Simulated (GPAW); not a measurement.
## ZnCd6Te6Cl2 in GPAW: the effect of molecule lifted by (A)

ZnCd6Te6Cl2, a slab with vacuum:

```
Cd Te Zn Cl
1.0
     9.06511    0.00000    0.00000
     0.00000    6.41000    0.00000
     0.00000    0.00000   26.57695
Cd Te Zn Cl
6 6 1 2
Direct
  0.25000 0.50000 0.31907
  0.75000 0.50000 0.31907
  0.50000 0.00000 0.40435
  0.00000 0.00000 0.40435
  0.75000 0.50000 0.48962
  0.25000 0.50000 0.48962
  0.50000 0.25000 0.31907
  0.00000 0.25000 0.31907
  0.75000 0.75000 0.40435
  0.25000 0.75000 0.40435
  0.00000 0.25000 0.48962
  0.50000 0.25000 0.48962
  0.49709 0.81887 0.60484
  0.49418 0.88773 0.68093
  0.50000 0.75000 0.52875
```

The cell isn't the ideal one: ZnCl2 (tilted) over a hollow site of the (1 1 0) slab of CdTe, cut from the database cell, not relaxed.

Alike in all runs:

| Item | Value |
| --- | --- |
| Program | GPAW 26.7.0 |
| Task | single point |
| Functional | PBEsol |
| Dispersion | D3(BJ) |
| Potentials or basis | PAW data sets generated in the run's folder for this functional |
| Cutoff | 450 eV |
| Basis | pw |
| k mesh | 3 × 4 × 1 |
| Occupations | fermi-dirac, width 0.05 eV |
| Spin | no spin polarisation |

One run gave: gap on the mesh 0.69 eV; work function 4.53 eV. Which molecule lifted by (A) did it use?
A. -0.4
B. 1.6
C. 0
D. -0.7
E. 0.5

A.

| molecule lifted by (A) | gap on the mesh (eV) | work function (eV) |
| --- | --- | --- |
| 0 | 0.77 | 4.45 |
| 2.5 | 0.79 | 4.53 |
| 0.5 | 0.78 | 4.38 |
| -0.4 | 0.69 | 4.53 |
| 1 | 0.78 | 4.40 |
| 1.6 | 0.79 | 4.46 |
| -0.7 | 0.52 | 4.58 |

Caveats: the Fermi level lies in a gap; spin-orbit coupling is left out, which moves the levels of the heavy elements.

A k mesh can miss the band edges.

Timing: 7 timed runs behind this (PBEsol+D3(BJ) single point; inputs of 15 atoms) needed 10 min of wall time each, on one thread of Arm Neoverse V2. The hosts were shared with other jobs, which can slow a run.
